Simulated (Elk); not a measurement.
TiSe: equation of state with PBE

The system is TiSe.

```
CELL_PARAMETERS angstrom
3.55900 0.00000 0.00000
-1.77950 3.08218 0.00000
0.00000 0.00000 6.22000
ATOMIC_POSITIONS crystal
Se 0.66667 0.33333 0.75000
Se 0.33333 0.66667 0.25000
Ti 0.00000 0.00000 0.50000
Ti 0.00000 0.00000 0.00000
```

```json
{
  "Program": "Elk 11.2.3 (patched build)",
  "Task": "equation of state",
  "Functional": "PBE",
  "Potentials or basis": "APW+lo converged",
  "rgkmax": "10",
  "k mesh": "9 × 9 × 5",
  "Occupations": "fermi-dirac, width 0.05 eV",
  "Spin": "no spin polarisation"
}
```

```
Equilibrium volume                        : 17.73 Å³/atom
Bulk modulus at fixed shape and positions : 110 GPa
Pressure derivative of the bulk modulus   : 4.5
```

Energy against volume, from the lowest point:
```tsv
volume (Å³/atom)	energy (meV/atom)
16.034	66.45
16.375	40.79
16.716	21.97
17.058	9.31
17.399	2.16
17.740	0.00
18.081	2.32
```

All runs of the series together: 15 min on 4 threads of Arm Neoverse V2 (shared host).

Caveat: the cell was scaled at fixed shape and fractional positions, which overstates the stiffness of a crystal with free parameters, most of all of layers and chains.
